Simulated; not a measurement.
# GdB2 (P1): convergence with wavefunction cutoff

Aim: find how far wavefunction cutoff must go before the results for GdB2 settle, at LDA. This setting moves, with any that are tied to it; all else stays.

Everything below comes from runs of the program. Logs are shortened: lines on timing, memory, paths and dates and some standing lists are left out, and cuts for length are marked.

## 1. The cell of the first run

The typed cell holds 3 atoms: a = 3.302 Å, b = 3.302 Å, c = 3.946 Å, α = 90.00°, β = 90.00°, γ = 120.00°.

The cell comes from a database or a generator and needn't be the stable form of this composition.

The cell isn't the ideal one: atoms moved at random, drawn with an rms of 0.05 Å.

## 2. With wavefunction cutoff 200 eV

File input.yaml:

```yaml
crystal:
  lattice:
    - [3.3020300589, 0.0, 0.0]
    - [-1.6510150294, 2.859641915, 0.0]
    - [0.0, 0.0, 3.946017]
  atoms:
    - { symbol: Gd, position: [-0.010317, -0.019892, -0.003952], spin: 7.0 }
    - { symbol: B, position: [0.324247, 0.678066, 0.502939] }
    - { symbol: B, position: [0.675805, 0.335693, 0.502365] }
hamiltonian:
  xc: lda
  pseudopotentials: { kind: paw }
magnetization:
  spin_polarized: true
kpoints:
  mp_grid: { grid: [7, 7, 5] }
scf:
  occupations: { method: gaussian, width: 0.1 }
output:
  forces: true
  stress: true
  eigenvalues: true
basis:
  ecutwfc: "200 eV"
```

Potentials or basis: built-in PAW.

Command:

```sh
$ dft run input.yaml --threads 2 --pin off --max-ram 5632MiB --backend cpu --events-out ev --progress --plain --runs-dir out
```

Wall time 8.7 s (2 threads of Arm Neoverse V2, shared host); peak memory 0.37 GiB.

What came out:

* Free energy: -9414.8649 eV
* Pressure: -0.4 GPa
* Largest force: 0.692 eV/Å
* Band gap on the k mesh: none (metal or under the smearing width)
* Net moment: 6.83 μB per cell
* Absolute moment: 6.83 μB per cell
* Site moments: Gd +6.50; B +0.03 μB

## 3. With wavefunction cutoff 250 eV

Edit input.yaml of step 2 so:

```diff
@@ -23,2 +23,2 @@
 basis:
-  ecutwfc: "200 eV"
+  ecutwfc: "250 eV"
```

Potentials or basis: built-in PAW.

Command:

```sh
$ dft run input.yaml --threads 2 --pin off --max-ram 5632MiB --backend cpu --events-out ev --progress --plain --runs-dir out
```

Run time: 7.3 s. Hardware: 2 threads of Arm Neoverse V2, shared host; peak memory 0.4 GiB.

What came out:

| Property | Result |
| --- | --- |
| Free energy | -9425.2994 eV |
| Pressure | -7.4 GPa |
| Largest force | 0.562 eV/Å |
| Band gap on the k mesh | none (metal or under the smearing width) |
| Net moment | 7.10 μB per cell |
| Absolute moment | 7.11 μB per cell |
| Site moments | Gd +6.85; B +0.00 μB |

## 4. With wavefunction cutoff 300 eV

Edit input.yaml of step 3 so:

```diff
@@ -23,2 +23,2 @@
 basis:
-  ecutwfc: "250 eV"
+  ecutwfc: "300 eV"
```

Command:

```sh
$ dft run input.yaml --threads 2 --pin off --max-ram 5632MiB --backend cpu --events-out ev --progress --plain --runs-dir out
```

Run time: 9.2 s. Hardware: 2 threads of Arm Neoverse V2, shared host; peak memory 0.43 GiB.

What came out:

```
Free energy            : -9427.5708 eV
Pressure               : -8.1 GPa
Largest force          : 0.583 eV/Å
Band gap on the k mesh : none (metal or under the smearing width)
Net moment             : 7.27 μB per cell
Absolute moment        : 7.29 μB per cell
Site moments           : Gd +6.95; B +0.00 μB
```

## 5. With wavefunction cutoff 350 eV

Edit input.yaml of step 4 so:

```diff
@@ -23,2 +23,2 @@
 basis:
-  ecutwfc: "300 eV"
+  ecutwfc: "350 eV"
```

Command:

```sh
$ dft run input.yaml --threads 2 --pin off --max-ram 5632MiB --backend cpu --events-out ev --progress --plain --runs-dir out
```

It took 11 s on 2 threads of Arm Neoverse V2, shared host; peak memory 0.45 GiB.

Results:

```yaml
Free_energy: -9427.8873 eV
Pressure: -8.2 GPa
Largest_force: 0.608 eV/Å
Band_gap_on_the_k_mesh: none (metal or under the smearing width)
Net_moment: 7.29 μB per cell
Absolute_moment: 7.30 μB per cell
Site_moments: Gd +6.95; B +0.00 μB
```

## 6. With wavefunction cutoff 400 eV

Edit input.yaml of step 5 so:

```diff
@@ -23,2 +23,2 @@
 basis:
-  ecutwfc: "350 eV"
+  ecutwfc: "400 eV"
```

Potentials or basis: built-in PAW.

Command:

```sh
$ dft run input.yaml --threads 2 --pin off --max-ram 5632MiB --backend cpu --events-out ev --progress --plain --runs-dir out
```

Wall time 12 s (2 threads of Arm Neoverse V2, shared host); peak memory 0.47 GiB.

Results (log left out):

```
Free energy            : -9427.9261 eV
Pressure               : -8.4 GPa
Largest force          : 0.609 eV/Å
Band gap on the k mesh : none (metal or under the smearing width)
Net moment             : 7.29 μB per cell
Absolute moment        : 7.30 μB per cell
Site moments           : Gd +6.96; B +0.00 μB
```

## 7. With wavefunction cutoff 450 eV

Edit input.yaml of step 6 so:

```diff
@@ -23,2 +23,2 @@
 basis:
-  ecutwfc: "400 eV"
+  ecutwfc: "450 eV"
```

Command:

```sh
$ dft run input.yaml --threads 2 --pin off --max-ram 5632MiB --backend cpu --events-out ev --progress --plain --runs-dir out
```

Wall time 14 s (2 threads of Arm Neoverse V2, shared host); peak memory 0.5 GiB.

Results (log left out):

* Free energy: -9427.9323 eV
* Pressure: -8.4 GPa
* Largest force: 0.607 eV/Å
* Band gap on the k mesh: none (metal or under the smearing width)
* Net moment: 7.29 μB per cell
* Absolute moment: 7.30 μB per cell
* Site moments: Gd +6.96; B +0.00 μB

## 8. With wavefunction cutoff 500 eV

Edit input.yaml of step 7 so:

```diff
@@ -23,2 +23,2 @@
 basis:
-  ecutwfc: "450 eV"
+  ecutwfc: "500 eV"
```

Command:

```sh
$ dft run input.yaml --threads 2 --pin off --max-ram 5632MiB --backend cpu --events-out ev --progress --plain --runs-dir out
```

It took 16 s on 2 threads of Arm Neoverse V2, shared host; peak memory 0.53 GiB.

The run converged. Its results:

```
Free energy            : -9427.9335 eV
Pressure               : -8.4 GPa
Largest force          : 0.607 eV/Å
Band gap on the k mesh : none (metal or under the smearing width)
Net moment             : 7.29 μB per cell
Absolute moment        : 7.30 μB per cell
Site moments           : Gd +6.96; B +0.00 μB
```

## 9. With wavefunction cutoff 600 eV

Edit input.yaml of step 8 so:

```diff
@@ -23,2 +23,2 @@
 basis:
-  ecutwfc: "500 eV"
+  ecutwfc: "600 eV"
```

Potentials or basis: built-in PAW.

Command:

```sh
$ dft run input.yaml --threads 2 --pin off --max-ram 5632MiB --backend cpu --events-out ev --progress --plain --runs-dir out
```

It took 19 s on 2 threads of Arm Neoverse V2, shared host; peak memory 0.58 GiB.

The run converged. Its results:

```yaml
Free_energy: -9427.9343 eV
Pressure: -8.4 GPa
Largest_force: 0.607 eV/Å
Band_gap_on_the_k_mesh: none (metal or under the smearing width)
Net_moment: 7.29 μB per cell
Absolute_moment: 7.30 μB per cell
Site_moments: Gd +6.96; B +0.00 μB
```

## 10. With wavefunction cutoff 800 eV

Edit input.yaml of step 9 so:

```diff
@@ -23,2 +23,2 @@
 basis:
-  ecutwfc: "600 eV"
+  ecutwfc: "800 eV"
```

Potentials or basis: built-in PAW.

Command:

```sh
$ dft run input.yaml --threads 2 --pin off --max-ram 5632MiB --backend cpu --events-out ev --progress --plain --runs-dir out
```

The log of the run:

```text
Warning: RAYON_NUM_THREADS=2 ignored (pool sized by the plan → 2); use --threads N
Engine: dft, aarch64-unknown-linux-gnu
Pseudopotentials: kind: paw
Pseudopotential: Gd, paw, valence charge 18, recommended cutoff 420 eV (normal), Gd.paw
Pseudopotential: B, paw, valence charge 3, recommended cutoff 420 eV (normal), B.paw
Functional definition: SPW92
  exchange = slater_x
  correlation = pw_c
Crystal: 3 atoms, lattice volume = 37.261 Å³
Basis set: ecut = 800 eV, 1873 PW (Γ)
Bands: 20, of which v1, the nominal top of the filled ones, is band 12 counted from 1 (11 counted from 0)
Symmetry: 1 space group operations
Space group: P1 (ITA 1), of the structure as read, at distance tolerance 3.3e-5 Å
Magnetic group: BNS 1.1 (UNI 1), of the structure as read, at distance tolerance 3.3e-5 Å
k-points: 123 of 245 (time reversal used)
Non-local potential: Gd, projectors of the file, l = 0: 3, l = 1: 2, l = 2: 2, l = 3: 3
Non-local potential: B, projectors of the file, l = 0: 2, l = 1: 2, l = 2: 1
PAW form: soft (Blöchl's): semilocal exchange-correlation on the pseudo side does not see the compensation charge
PAW frozen core: Gd, regenerated for the run's functional, and the local potential with it (the file was generated under x = pbe(κ = 0.804, μ = 0.2195149727645171), c = pbe(β = 0.06672455060314922))
PAW frozen core: B, regenerated for the run's functional, and the local potential with it (the file was generated under x = pbe(κ = 0.804, μ = 0.2195149727645171), c = pbe(β = 0.06672455060314922))
PAW one-centre angular grid: Gd, 590 points (default); XC on 64 Gauss nodes
PAW one-centre angular grid: B, 110 points (default); XC on 64 Gauss nodes
Initial density: superposition of atomic densities (chi_scale 0.1, normalization cell, long waves kept (reshape's long-wave potential 0.00 eV rms))
Starting moments: Σ|m| = 7 μB on 1 of 3 sites
Initial wavefunctions: pseudopotential atomic-orbital guess
Functional: x = slater, c = lda
SCF iter   1: F=—  HF=-9428.265953 eV  |F-HF|=—  |Δ(HF+E_count)|=         —  Δρ=5.59e-2 (↑2.78e-2 ↓5.59e-2)  dr2=3.70e0  dr2_m=1.26e-1  M=6.994 μB ∫|m|=7.019 μB  β_m=0.30  ethr=3.10e-3  ⟨swp⟩=5.3  Hψ=22855  notcnv=0
Mixer restart at iter 1: flushing history
preconditioner: auto → none  [metal: Δε(μ)=0.013 eV  Ē_g=11.395 eV  σ=0.100 eV  W_gap=0.07  n_scr=8 (ndim 8)  ℏωp=28.5 eV  f_vac=0.000  D(μ)=1.64/eV (n_scr^D=20)  sad-step TF]
SCF iter   2: F=—  HF=-9428.144992 eV  |F-HF|=—  |Δ(HF+E_count)|=   1.21e-1  Δρ=4.18e-2 (↑1.86e-2 ↓4.18e-2)  dr2=1.78e0  dr2_m=1.15e-1  M=7.048 μB ∫|m|=7.071 μB  β_m=0.65  ethr=3.10e-3  ⟨swp⟩=2.5  Hψ=9550  notcnv=0  defer=358
SCF iter   3: F=—  HF=-9428.013937 eV  |F-HF|=—  |Δ(HF+E_count)|=   1.31e-1  Δρ=1.38e-2 (↑1.38e-2 ↓1.16e-2)  dr2=1.79e-1  dr2_m=2.11e-3  M=7.219 μB ∫|m|=7.236 μB  β_m=0.56  ethr=3.10e-3  ⟨swp⟩=3.3  Hψ=10783  notcnv=0  defer=358
SCF iter   4: F=—  HF=-9427.932286 eV  |F-HF|=—  |Δ(HF+E_count)|=   8.17e-2  Δρ=3.24e-3 (↑2.61e-3 ↓3.24e-3)  dr2=2.33e-3  dr2_m=2.15e-3  M=7.249 μB ∫|m|=7.264 μB  β_m=0.61  ethr=7.48e-4  ⟨swp⟩=2.8  Hψ=12348  notcnv=0  defer=446
SCF iter   5: F=—  HF=-9427.934695 eV  |F-HF|=—  |Δ(HF+E_count)|=   2.41e-3  Δρ=1.42e-3 (↑1.42e-3 ↓9.04e-4)  dr2=1.22e-3  dr2_m=2.82e-4  M=7.269 μB ∫|m|=7.285 μB  β_m=0.77  ethr=9.69e-6  ⟨swp⟩=2.0  Hψ=9879  notcnv=0  defer=446
SCF iter   6: F=—  HF=-9427.935470 eV  |F-HF|=—  |Δ(HF+E_count)|=   7.75e-4  Δρ=5.51e-4 (↑4.07e-4 ↓5.51e-4)  dr2=5.00e-4  dr2_m=3.72e-5  M=7.280 μB ∫|m|=7.294 μB  β_m=0.70  ethr=5.10e-6  ⟨swp⟩=2.0  Hψ=8785  notcnv=0  defer=446
SCF iter   7: F=—  HF=-9427.935406 eV  |F-HF|=—  |Δ(HF+E_count)|=   6.43e-5  Δρ=1.86e-4 (↑1.42e-4 ↓1.86e-4)  dr2=5.93e-5  dr2_m=4.28e-6  M=7.284 μB ∫|m|=7.299 μB  β_m=0.61  ethr=2.08e-6  ⟨swp⟩=2.5  Hψ=7464  notcnv=0  defer=446
SCF iter   8: F=—  HF=-9427.935398 eV  |F-HF|=—  |Δ(HF+E_count)|=   7.97e-6  Δρ=6.39e-5 (↑6.15e-5 ↓6.39e-5)  dr2=6.17e-7  dr2_m=1.11e-6  M=7.285 μB ∫|m|=7.300 μB  β_m=0.70  ethr=2.47e-7  ⟨swp⟩=2.4  Hψ=7213  notcnv=0  defer=446
SCF iter   9: F=—  HF=-9427.935400 eV  |F-HF|=—  |Δ(HF+E_count)|=   2.67e-6  Δρ=2.80e-5 (↑2.45e-5 ↓2.80e-5)  dr2=1.12e-7  dr2_m=2.22e-7  M=7.286 μB ∫|m|=7.301 μB  β_m=0.85  ethr=2.57e-9  ⟨swp⟩=2.0  Hψ=7912  notcnv=0  defer=446
SCF iter  10: F=—  HF=-9427.935401 eV  |F-HF|=—  |Δ(HF+E_count)|=   5.82e-7  Δρ=6.64e-6 (↑6.64e-6 ↓6.28e-6)  dr2=2.71e-8  dr2_m=8.41e-9  M=7.287 μB ∫|m|=7.302 μB  β_m=0.79  ethr=4.65e-10  ⟨swp⟩=2.0  Hψ=7894  notcnv=0  defer=446
SCF iter  11: F=-9427.935401 eV  HF=-9427.935401 eV  |F-HF|=1.40e-9  |Δ(HF+E_count)|=   1.38e-8  Δρ=2.17e-6 (↑2.17e-6 ↓1.56e-6)  dr2=2.68e-9  dr2_m=6.17e-10  M=7.287 μB ∫|m|=7.302 μB  ethr=1.13e-10  ⟨swp⟩=7.2  Hψ=24297  notcnv=0
SCF 1 converged in 11 iterations: F = -9427.935401 eV  dr2 = 2.68e-9
SCF converged after 11 iterations
Magnetization: 7.2871 μB (15.6435 up, 8.3565 down)
Absolute magnetization: 7.3028 μB (∫|ρ↑−ρ↓|, with the PAW one-centre terms)
Spin contamination: 0.0225 ħ² per cell (⟨S²⟩ above its minimum at these occupations)
Per-site moments (μB) at R_I (Å): [(6.955235605740217, 1.0993862883053545), (0.003121733795101151, 0.7653037310784074), (0.0038285245858308476, 0.7653037310784074)]
Free energy (F): -9427.935401 eV
Harris-Foulkes:  -9427.935401 eV  (|F-HF|=1.40e-9)
Internal energy: -9427.928019 eV  (E = F + TS)
E sigma→0 (E₀):  -9427.931710 eV
Entropy (-TS):   -0.007382 eV (-2.461 meV/atom)
Fermi energy:    13.899164 eV
--- Per-component energies (eV) ---
  E_band       = 71.425325
  E_kinetic    = 504.106565
  E_local      = -1936.368464  (includes V_loc(G=0)·N_el)
  E_nonlocal   = 315.033966
  E_hartree    = 816.839336
  E_xc         = -297.903028
  E_vxc        = -332.006614  (∫ρ·V_xc dr)
  E_paw        = -6389.049680  (= ΣΔE_a)
  E_vpaw       = -113.019664  (= ΣTr[D̂ρ^β])
  E_aug_tail   = -0.000001  (compensation charges beyond the density's cutoff)
  E_ewald      = -2441.957415
  E_core_change = 1.370702  (= ΣΔE_core)
  E_smearing   = -0.007382  (= −TS)
  E_closure    = 0.000000  (closes the sum)
  Σ components = -9427.935401   (vs F -9427.935401, Δ=0.00e0)
--- Forces (eV/Å), atoms counted from 1 ---
  atom   1  Gd    -0.09136643     0.51900511     0.17507261
  atom   2  B      0.47687523    -0.36179176    -0.10212007
  atom   3  B     -0.38549761    -0.15724606    -0.07295784
  max |Σ_I F_I| component: 3.27e-5 eV/Å
--- Stress (GPa, compression-positive) ---
       -7.571364      -2.267832      -0.054688
       -2.267832      -9.642904       0.290683
       -0.054688       0.290683      -7.904979
  P = ⅓ Tr σ = -8.3731 GPa (-83.731 kbar)
--- Band table (eV; the first three rows and the last of 246) ---
  k-point 0 ↑: bands = ["-29.8808", "-7.4360", "-6.8034", "-6.7963", "3.3785", "10.3449", "10.3749", "10.5483", "10.5516", "10.5801", "10.5815", "10.6973", "12.6536", "12.8884", "13.0855", "13.4883", "18.5612", "18.8942", "19.4694", "19.6151"]
  k-point 1 ↑: bands = ["-29.8778", "-7.5545", "-6.7974", "-6.7898", "3.9002", "10.2563", "10.3451", "10.5013", "10.5152", "10.5976", "10.5998", "10.6973", "11.0534", "13.2038", "13.8147", "14.6258", "17.4795", "17.8486", "18.0683", "18.3398"]
  k-point 2 ↑: bands = ["-29.8729", "-7.7363", "-6.7877", "-6.7792", "4.9881", "9.0869", "10.3454", "10.4372", "10.4625", "10.4997", "10.6254", "10.6328", "10.6974", "13.9075", "14.6532", "16.0321", "16.3981", "16.6448", "16.7652", "17.0898"]
  k-point 122 ↓: bands = ["-26.8218", "-5.7648", "-5.1420", "-4.9587", "6.0803", "9.1883", "11.2548", "12.7005", "14.0247", "15.2114", "15.3525", "15.4643", "15.6054", "15.6755", "15.6990", "15.9743", "17.5310", "19.5662", "20.5141", "22.4210"]
```

It took 35 s on 2 threads of Arm Neoverse V2, shared host; peak memory 0.69 GiB.

What came out:

```yaml
Free_energy: -9427.9354 eV
Pressure: -8.4 GPa
Largest_force: 0.607 eV/Å
Band_gap_on_the_k_mesh: none (metal or under the smearing width)
Net_moment: 7.29 μB per cell
Absolute_moment: 7.30 μB per cell
Site_moments: Gd +6.96; B +0.00 μB
```

## 11. Summary

```csv
wavefunction cutoff,"energy less the tightest run, at zero smearing (meV/atom)",pressure (GPa),largest force (eV/Å),absolute moment (μB),SCF cycles,CPU time (s),peak memory (GiB)
200 eV,4359.77,-0.38,0.692,6.83,15,16,0.37
250 eV,879.60,-7.36,0.562,7.11,11,13,0.4
300 eV,121.67,-8.11,0.583,7.29,11,17,0.43
350 eV,16.05,-8.23,0.608,7.30,10,21,0.45
400 eV,3.12,-8.35,0.609,7.30,10,23,0.47
450 eV,1.04,-8.37,0.607,7.30,10,27,0.5
500 eV,0.62,-8.37,0.607,7.30,10,30,0.53
600 eV,0.36,-8.37,0.607,7.30,10,37,0.58
800 eV,0.00,-8.37,0.607,7.30,11,66,0.69
```

Against the tightest run, the energy stays within 1 meV/atom from 500 eV on; the pressure stays within 0.1 GPa from 400 eV on; the largest force stays within 0.005 eV/Å from 350 eV on; the absolute moment stays within 0.02 μB from 300 eV on. The tightest run that finished is the yardstick and may itself not be fully converged.

Caveats: spin-orbit coupling is left out, which moves the levels of the heavy elements; a cell with one magnetic atom can't hold antiferromagnetic order, which such compounds often take; without U or exact exchange the f levels are misplaced, which can shift volumes; the PAW data sets come from PBE, with cores solved anew for the run's functional, which leaves a small shift of forces and pressure.
